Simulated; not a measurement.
A plane-wave DFT run (scalar-relativistic PAW potentials unless the input names others): input and command.

```yaml
crystal:
  lattice:
    - [3.06639, 0.0, 0.0]
    - [0.0, 3.06639, 0.0]
    - [0.0, 0.0, 2.84202]
  atoms:
    - { symbol: Al, position: [0.0, 0.0, 0.0] }
    - { symbol: Ru, position: [0.5, 0.5, 0.5] }
basis:
  ecutwfc: 420
kpoints:
  mp_grid: { grid: [16, 15, 17] }
hamiltonian:
  xc: pbesol
scf:
  occupations: { method: gaussian, width: 0.15 }
  max_iter: 80
output:
  forces: true
  eigenvalues: true
  stress: true
```

```bash
dft run input.yaml --threads 1 --pin off --max-ram 2560MiB --backend cpu --events-out ev --progress --plain --runs-dir out
```

Abridged log:
```
Warning: crystal.symmetry: narrowed to the stabiliser of the k-point mesh — unitary ops 16 → 8; excluded 8 operations that carry a point of the 16×15×17 mesh (shift [0, 0, 0]) off the mesh (the run samples exactly the mesh kpoints.mp_grid names, as under crystal.symmetry.detect: false, and its converged state has the mesh's symmetry, not the crystal's; ε∞, the Born charges and the force constants of a linear response (`dielectric:` by the response, `phonons.method: dfpt`) are averaged over those of the crystal's operations that the state keeps within a tolerance, where `mesh_tensors`, `unavera ...
Basis set: ecut = 420 eV, 521 PW (Γ), exchange–correlation on 48×48×40 points (8 copies of the dense FFT grid, shifted against one another)
Bands: 14, of which v1, the nominal top of the filled ones, is band 10 counted from 1 (9 counted from 0)
Symmetry: 8 space group operations
k-points: 648 of 4080
SCF iter   1: F=—  HF=-6342.258016 eV  |F-HF|=—  |Δ(HF+E_count)|=         —  Δρ=9.13e-3  dr2=2.46e-2  ethr=1.77e-3  ⟨swp⟩=5.0  Hψ=44907  notcnv=0
SCF iter   2: F=—  HF=-6342.254526 eV  |F-HF|=—  |Δ(HF+E_count)|=   3.49e-3  Δρ=5.10e-3  dr2=8.77e-3  ethr=1.29e-4  ⟨swp⟩=1.1  Hψ=14295  notcnv=0
SCF iter   3: F=—  HF=-6342.252612 eV  |F-HF|=—  |Δ(HF+E_count)|=   1.91e-3  Δρ=4.98e-4  dr2=6.02e-5  ethr=4.62e-5  ⟨swp⟩=2.4  Hψ=13231  notcnv=0
SCF iter   4: F=—  HF=-6342.252610 eV  |F-HF|=—  |Δ(HF+E_count)|=   2.37e-6  Δρ=1.13e-4  dr2=2.45e-6  ethr=3.17e-7  ⟨swp⟩=2.0  Hψ=13658  notcnv=0
SCF iter   5: F=—  HF=-6342.252610 eV  |F-HF|=—  |Δ(HF+E_count)|=   1.83e-7  Δρ=2.93e-5  dr2=1.74e-7  ethr=1.29e-8  ⟨swp⟩=2.5  Hψ=14974  notcnv=0
SCF iter   6: F=-6342.252610 eV  HF=-6342.252610 eV  |F-HF|=4.99e-10  |Δ(HF+E_count)|=   5.71e-8  Δρ=2.79e-6  dr2=7.93e-10  ethr=5.26e-10  ⟨swp⟩=4.6  Hψ=31812  notcnv=0
the search or the solves at the SCF's close seem to have found levels that the self-consistency loop had missed (the run counts 1). By its estimate they hold under 1e-12 electrons; where the run keeps them, the occupations were computed again with them
SCF 1 converged in 6 iterations: F = -6342.252610 eV  dr2 = 7.93e-10
SCF converged after 6 iterations
Free energy (F): -6342.252610 eV
Harris-Foulkes:  -6342.252610 eV  (|F-HF|=4.99e-10)
Internal energy: -6342.234995 eV  (E = F + TS)
E sigma→0 (E₀):  -6342.243802 eV
Entropy (-TS):   -0.017615 eV (-8.807 meV/atom)
Fermi energy:    16.085485 eV
--- Forces (eV/Å), atoms counted from 1 ---
  atom   1  Al     0.00000000     0.00000000     0.00000000
  atom   2  Ru     0.00000000     0.00000000     0.00000000
--- Stress (GPa, compression-positive) ---
       -6.888657       0.000000       0.000000
        0.000000      -6.992084       0.000000
        0.000000       0.000000       7.404142
  P = ⅓ Tr σ = -2.1589 GPa (-21.589 kbar)
```

One setting here is unusual or wrong in general: a mesh that breaks the symmetry (kpoints.mp_grid.grid: [16, 16, 16] → [16, 15, 17]). For this cell it did little harm to the result: the run converged in 6 SCF iterations (reference: 6) with an energy at zero smearing 0.03 meV/atom below the reference's, pressure -2.16 GPa, largest force 0.000 eV/Å, no gap on the mesh. The program drops the symmetry operations that the mesh breaks, which leaves more k-points to solve, 648 here. The stress tensor, though, breaks the crystal's symmetry by up to 0.05 GPa, which comes from the mesh. A reference run from the same start on usual settings converged with pressure -2.16 GPa, largest force 0.000 eV/Å, no gap on the mesh.

It took 14 s on 1 thread of Intel(R) Xeon(R) Processor @ 2.70GHz (shared host), peak memory 0.51 GiB.